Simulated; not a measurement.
# CrAu₄

The computed numbers are results of PBE, scalar-relativistic (collinear spin) in a plane-wave PAW code at 420 eV, Γ-centred 8×8×8 mesh, 0.05 eV Gaussian smearing. The datasets are the program's generated set soft_2.

```
CELL_PARAMETERS angstrom
-3.26406 3.26406 2.04123
3.26406 -3.26406 2.04123
3.26406 3.26406 -2.04123
ATOMIC_POSITIONS crystal
Au 0.39771 0.20357 0.60128
Au 0.60229 0.79643 0.39872
Au 0.79643 0.39771 0.19414
Au 0.20357 0.60229 0.80586
Cr 0.00000 0.00000 0.00000
```

The chain of runs began from a structure of the Materials Project database, expanded in volume; all values here are this work's own. Such entries can be computed or ordered models and not known phases.

The geometry is fixed. Moments are started on Cr in several ways. q is the propagation vector of an order in a doubled cell, in units of this cell's reciprocal vectors; doubled cells take an equivalent mesh or are counted from a ferromagnetic run in the same cell, unless said otherwise. Energies count from the first row, the state in which the cell was relaxed.

The starts:
- ferromagnetic
- no spin polarisation
- antiparallel, q = (0, 0, 1/2)
- antiparallel, q = (0, 1/2, 0)
- antiparallel, q = (1/2, 1/2, 1/2)
- small parallel moments

**Question.** Which start ends lowest, and how far above it lies the solution without spin polarisation?

**Answer.** Lowest: antiparallel, q = (1/2, 1/2, 1/2). Without spin polarisation the energy is 316 meV/atom higher.

```
                            start  largest typed moment (μB)  ΔE (meV/atom)  gap on the mesh (eV)  P (GPa)  final spin moments (μB)
                    ferromagnetic                       2.00            0.0                 metal      0.0                  Cr 3.55
             no spin polarisation                       0.00          298.9                 metal     -5.5                     none
    antiparallel, q = (0, 0, 1/2)                       2.00          -12.4                 metal     -0.1           Cr 3.59, -3.59
    antiparallel, q = (0, 1/2, 0)                       2.00           -2.3                 metal      0.2           Cr 3.60, -3.60
antiparallel, q = (1/2, 1/2, 1/2)                       2.00          -16.9                 metal     -0.2           Cr 3.59, -3.59
           small parallel moments                       0.50            0.0                 metal      0.0                  Cr 3.55
```

The atoms aren't at rest in: no spin polarisation (forces up to 0.31 eV/Å), so relaxing would lower that row.

Without spin polarisation the pressure is 5.2 GPa lower than in the lowest state, so the magnetic solution wants the larger cell.

Only orders that fit these small cells were tried, so the real crystal's order may be another.

These numbers lack spin–orbit coupling. Site moments are of spin, integrated over atomic spheres.

Cost: 7 of the runs behind this (inputs of 5 to 10 atoms) took 3.7 s to 3.3 min of wall time each (median 57 s), on 4 threads of Arm Neoverse V2. For example: PBE single point (5 runs, 5 to 10 atoms), 3.7 to 90 s each; PBE cell relaxation (5 atoms), 81 s. Launch command: `dft run input.yaml --threads 4 --pin off --max-ram 7168MiB --backend cpu --events-out ev --progress --plain --runs-dir out`. The times give a sense of scale, and aren't a controlled comparison. The hosts were shared, so the times are rough. The program was a development build.
